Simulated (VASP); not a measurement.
The system is K2NaInF6.

```
In K Na F
1.0
     0.00000    4.36579    4.36579
     4.36579    0.00000    4.36579
     4.36579    4.36579    0.00000
In K Na F
1 2 1 6
Direct
  0.00000 0.00000 0.00000
  0.25000 0.25000 0.25000
  0.75000 0.75000 0.75000
  0.50000 0.50000 0.50000
  0.75948 0.75948 0.24052
  0.75948 0.24052 0.75948
  0.24052 0.75948 0.24052
  0.24052 0.75948 0.75948
  0.24052 0.24052 0.75948
  0.75948 0.24052 0.24052
```

The cell comes from a database or a generator and needn't be the stable form of this composition.

```yaml
Program: VASP 6.6.1
Task: single point
Functional: PBE
Potentials_or_basis: VASP PAW PBE potentials, release 64 (In_d, K_sv, Na_pv, F)
Cutoff: 520 eV
k_mesh: 5 × 5 × 5
Occupations: fermi-dirac, width 0.05 eV
Spin: no spin polarisation
```

On this cell: pressure -0.1 GPa; largest force 0.005 eV/Å; band gap on the k mesh 5.23 eV, direct.

The same run follows on a disturbed copy (atoms moved at random, drawn with an rms of 0.05 Å):

```xyz
10
Lattice="0.0000 4.3658 4.3658 4.3658 0.0000 4.3658 4.3658 4.3658 0.0000" Properties=species:S:1:pos:R:3 pbc="T T T"
In    0.0375   -0.0146    0.0062
K     2.1835    2.1485    2.1808
K     6.5467    6.5506    6.5702
Na    4.3316    4.3533    4.3782
F     4.3424    4.3385    6.5845
F     4.3808    6.6575    4.3366
F     4.3347    2.1337    4.3644
F     6.6351    4.3679    4.3570
F     4.3460    4.3739    2.1377
F     2.1123    4.4180    4.3403
```

Question: What changes?

Answer: The energy moves by +6.4 meV/atom; pressure -0.6 GPa; largest force 1.063 eV/Å; band gap on the k mesh 5.03 eV, direct.

Forces in eV/Å, atoms in the order of the input:
```
In  -0.727  0.758 -0.164
K    0.002  0.023  0.023
K    0.046 -0.020 -0.001
Na   0.207  0.096 -0.067
F    0.039  0.077  0.572
F    0.047 -0.349  0.060
F    0.052 -0.586 -0.027
F    0.276 -0.011  0.002
F    0.084 -0.014 -0.432
F   -0.026  0.028  0.034
```

Stress tensor (GPa, compression positive):
```
-0.38  0.06  0.03
 0.06 -0.25 -0.08
 0.03 -0.08 -1.15
```

Caveats: spin-orbit coupling is left out, which moves the levels of the heavy elements; an odd mesh through Γ misses points on the zone boundary, where band edges often lie.

Of two timed runs behind this (PBE single point; inputs of 10 atoms), the shorter needed 90 s of wall time and the longer 9.2 min, on one MPI rank of Intel Xeon Platinum 8488C (Sapphire Rapids). Launch command: `mpirun -np 1 vasp_std > vasp.out`. The hosts were shared, so the times are rough.
